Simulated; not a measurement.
**LuPt$_{3}$: frozen-core PAW against all-electron methods**

```
CELL_PARAMETERS angstrom
4.02700 0.00000 0.00000
0.00000 4.02700 0.00000
0.00000 0.00000 4.02700
ATOMIC_POSITIONS crystal
Lu 0.00000 0.00000 0.00000
Pt 0.00000 0.50000 0.50000
Pt 0.50000 0.00000 0.50000
Pt 0.50000 0.50000 0.00000
```

Atom numbers follow the list: Lu1, Pt2, Pt3, Pt4.

The cell comes from COD entry 1523563, which wasn't checked; take it as a given geometry.

Spin polarisation is left out, and whether a magnetic state lies lower isn't shown here.

Spin–orbit coupling is left out, though it moves levels of the heavy atoms by tenths of an eV or more.

Methods: DFT, PBE, PAW with the program's default frozen-core files, scalar-relativistic; DFT, PBE, all-electron PAW with datasets made for the crystal, scalar-relativistic; DFT, PBE, all-electron LAPW, scalar-relativistic.

For PAW: a Γ-centred 8×8×8 k mesh, Fermi–Dirac smearing of 0.03 eV, cutoff 420 eV, no spin polarisation. The crystal-made all-electron datasets (AE datasets) take a cutoff of 340 eV at this cell. LAPW targets a basis error of 1 meV/atom. The runs share mesh, smearing and spin set-up. Plane-wave (PAW) pressures include the program's estimate of the Pulay term.

Stress and pressure are positive in compression.

Spin–orbit coupling is left out, which moves gradients at and beside heavy atoms by some per cent and at worst by a factor of two.

In a metal, gradients converge slowly with the k mesh: the values move by tens of per cent from one mesh to another, at times in sign, so only the comparison on one mesh counts.

Levels count from the Fermi level.

| quantity | PAW | AE datasets | LAPW |
| --- | --- | --- | --- |
| pressure (GPa) | 8.78 | 8.78 | 8.78 |
| highest filled level at R (eV) | -0.209 | -0.212 | -0.212 |
| lowest empty level at R (eV) | 0.002 | 0.003 | 0.003 |
| highest filled level at X (eV) | -0.775 | -0.775 | -0.775 |
| lowest empty level at X (eV) | 0.430 | 0.431 | 0.431 |
| field gradient Vzz at Pt2 (10²¹ V/m²) | -6.14 | -6.21 | – |

PAW's pressure differs from the LAPW value by about 0.01 GPa or less.

Timing: 3 timed runs behind this (inputs of 4 atoms) took 16 to 42 s of wall time each, on one thread (processor not recorded). The program was a development build.
